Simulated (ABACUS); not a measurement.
HoSe:

```
Ho Se
1.0
     0.00000    2.84000    2.84000
     2.84000    0.00000    2.84000
     2.84000    2.84000    0.00000
Ho Se
1 1
Cartesian
  0.0000 0.0000 0.0000
  2.8400 2.8400 2.8400
```

```yaml
Program: ABACUS 3.10.1
Task: single point
Functional: PBE
Potentials_or_basis: PseudoDojo NC SR 0.4.1 PBE standard, lanthanides 3+ (f in core)
Cutoff: 1184 eV
Density_cutoff: 4735 eV
Basis: plane waves
k_mesh: 8 × 8 × 8
Occupations: fermi-dirac, width 0.05 eV
Spin: collinear spin, ferromagnetic start
Starting_moments: "[1.0, 1.0] μB"
```

On this cell: largest force zero by symmetry; net moment 0.00 μB per cell; band gap on the k mesh none (metal or under the smearing width).

The same run follows on a disturbed copy (atoms moved at random, drawn with an rms of 0.05 Å):

```
Ho Se
1.0
     0.00000    2.84000    2.84000
     2.84000    0.00000    2.84000
     2.84000    2.84000    0.00000
Ho Se
1 1
Direct
  0.00514 0.01385 0.98868
  0.50394 0.49133 0.51053
```

**Question.** What does the disturbed cell give?

**Answer.** The energy (extrapolated to zero smearing) moves by +8.2 meV/atom; largest force 0.629 eV/Å; net moment 0.00 μB per cell; band gap on the k mesh none (metal or under the smearing width).

Forces on the atoms (eV/Å):
```
Ho  -0.013  0.412 -0.475
Se   0.013 -0.412  0.475
```

Caveats: the magnetic or orbital state may not be the lowest; all typed moments are zero, and the program then starts from 1 μB on every atom; spin-orbit coupling is left out, which moves the levels of the heavy elements; the 4f electrons are frozen in the core as for a trivalent ion, so they carry no moment and show no levels; there are fewer bands than atomic start orbitals, so a level may be missed at k points of high symmetry (some runs).

Of two timed runs behind this (PBE single point; inputs of 2 atoms), the shorter took 21 s of wall time and the longer 2.5 min, on 4 MPI ranks of Intel Xeon Platinum 8375C (Ice Lake). Launch command: `OMP_NUM_THREADS=1 mpirun -np 4 abacus > log`. The hosts were shared, so the times are rough.
